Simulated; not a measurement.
# Donors, acceptors and traps in AlAs (P6_3mc)

Plane-wave DFT, PBE, scalar-relativistic PAW potentials, cutoff 420 eV, no spin-orbit coupling; collinear spin where a cell may carry moments. Host AlAs (P6_3mc), Kohn–Sham gap 1.70 eV. Supercells of the given numbers of host atoms, atoms relaxed at the host's cell, one site and start each; cells this small leave errors of tenths of an eV. Charged cells carry image-charge and alignment terms; levels count from the valence band top.

```csv
defect,host atoms,levels between neighbouring charges (eV)
Bi on an Al site (b),48,"(+2/+1) under the valence top, (+1/0) 0.39"
Mn on an Al site (b),48,"(+1/0) under the valence top, (0/-1) 0.36"
Al vacancy (site b),48,"(0/-1) 0.19, (-1/-2) 0.61, (-2/-3) 0.96"
Se on an As site (b),48,"(+1/0) 1.52, (0/-1) over the conduction bottom"
```

Which charge does each defect take with the Fermi level 0.1 eV inside either band edge, and what does it do to the carriers?

A charge q is lowest where E(q) + qE_F is least, so a level marks the Fermi energy at which two charges cost the same; where a level to a lower charge lies under the one before it, the charge between is skipped.
- Bi on an Al site (b): +1 near the valence top, 0 near the conduction bottom; deep donor (partly filled band).
- Mn on an Al site (b): 0 near the valence top, -1 near the conduction bottom; deep acceptor (partly filled band).
- Al vacancy (site b): 0 near the valence top, -3 near the conduction bottom; multiple acceptor, with at least one deep level in the gap and its lowest level within 0.2 eV of the valence band or below it (partly filled band).
- Se on an As site (b): +1 near the valence top, 0 near the conduction bottom; donor with its level within 0.2 eV of the conduction band or above it (partly filled band).

Where marked, a charge state leaves a partly filled band, of the host or of a defect level that is degenerate or spread by the small cell, so the level is doubtful. Only the charges computed compete, so others of either sign may be missing and a defect may be amphoteric. A level outside the gap means that the carrier costs less in a host band than on the defect. Shallow levels can't be resolved in cells this small, and a functional that widens the gap moves the band edges away from deep levels, so a level near an edge here may be deep in the real crystal.

Spin-orbit coupling, left out, matters for the members with heavy elements.

Cost: about 220 core-minutes for the runs cited, on Arm Neoverse V1 (shared hosts).